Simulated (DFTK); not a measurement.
## KNbO3: single point with PBE

The system is KNbO3.

```xyz
5
Lattice="3.9960 0.0000 0.0000 0.0000 3.9960 0.0000 0.0000 0.0000 4.0630" Properties=species:S:1:pos:R:3 pbc="T T T"
Nb    1.9980    1.9980    2.0315
K     0.0000    0.0000    0.0731
O     0.0000    1.9980    2.1940
O     1.9980    0.0000    2.1940
O     1.9980    1.9980    0.1788
```

Measurements of this composition are mostly on another form, of space group No. 38.

```yaml
Program: DFTK 0.8.2
Task: single point
Functional: PBE
Potentials_or_basis: dojo.nc.sr.pbe.v0_4_1.standard.upf (PBE)
Cutoff: 1143 eV
k_mesh: 7 × 7 × 7
Occupations: fermi-dirac, width 0.05 eV
Spin: no spin polarisation
Valence_electrons: K 9, Nb 13, O 6
SCF_tolerance_on_the_density: 1e-06
```

```
Pressure               : 3.0 GPa
Largest force          : 0.168 eV/Å
Band gap on the k mesh : 1.68 eV, indirect (least direct gap 2.44 eV)
```

Forces on the atoms (eV/Å):
```
Nb   0.000  0.000  0.168
K    0.000  0.000 -0.026
O    0.000  0.000 -0.016
O    0.000  0.000 -0.016
O    0.000  0.000 -0.109
```

Stress tensor (GPa, compression positive):
```
2.10 0.00 0.00
0.00 2.10 0.00
0.00 0.00 4.78
```

Levels at points of the mesh, in eV from the valence-band top:
```
           k point  band 17  band 18  band 19  band 20  band 21  band 22  band 23  band 24
(0.00, 0.00, 0.00)    -1.08    -0.98    -0.76    -0.76     1.68     2.33     2.33     5.56
```

Wall time 7.9 min on 1 thread of AMD EPYC 9R14 (Zen 4), with other jobs on the host, peak memory 3.9 GiB.

Caveat: an odd mesh through Γ misses points on the zone boundary, where band edges often lie.
